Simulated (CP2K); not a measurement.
The system is SiO2.

```xyz
9
Lattice="4.9166 0.0000 0.0000 -2.4583 4.2579 0.0000 0.0000 0.0000 5.4316" Properties=species:S:1:pos:R:3 pbc="T T T"
Si    2.3049    0.0000    3.6211
Si    1.3058    2.2618    0.0000
Si   -1.1524    1.9961    1.8105
O     3.2409    0.6154    2.4561
O     2.7632    2.4989    0.6455
O     1.3708    1.1435    4.2666
O     0.3049    1.7589    1.1650
O     0.7826    3.6424    4.7861
O    -1.0875    3.1144    2.9756
```

The cell comes from a database or a generator and needn't be the stable form of this composition.

Base run:

```yaml
Program: CP2K 2026.2
Functional: optB88-vdW
Potentials_or_basis: POTENTIAL_UZH Si GTH-PBE-q4, O GTH-PBE-q6; DZVP-MOLOPT-PBE-GTH basis
Density_cutoff: 11565 eV
k_mesh: 5 × 5 × 4
Occupations: fermi-dirac, width 0.05 eV
Spin: no spin polarisation
```

Its results: band gap on the k mesh 6.56 eV, indirect (least direct gap 6.87 eV); pressure 3.7 GPa; largest force 0.366 eV/Å.

Question: After a change of settings the same cell gave: band gap on the k mesh 6.41 eV, indirect (least direct gap 6.73 eV); pressure 4.7 GPa; largest force 0.413 eV/Å. Which change was it?
A. functional from optB88-vdW to BLYP
B. functional from optB88-vdW to PBEsol
C. functional from optB88-vdW to SCAN

Answer: B.

Caveats: the potentials were made for another functional, which shifts forces and pressure; an odd mesh through Γ misses points on the zone boundary, where band edges often lie; the basis of atomic orbitals isn't converged, which shifts pressures, moduli and gaps.

Not every run made on this cell is shown here.

Cost: 7 timed runs behind this (inputs of 9 atoms) took 1.7 to 4.8 min of wall time each (median 2 min), on one thread of Intel Xeon 6975P-C (Granite Rapids). Of these: PBEsol single point, 1.9 min; PBE single point, 1.9 min; optB88-vdW single point, 2.1 min; BLYP single point, 2.2 min; SCAN single point, 4.8 min. Launch command: `OMP_NUM_THREADS=1 cp2k.psmp -i sio2_scf.inp -o sio2_scf.out`. Each time covers all that its run computed. The hosts were shared with other jobs, which can slow a run.
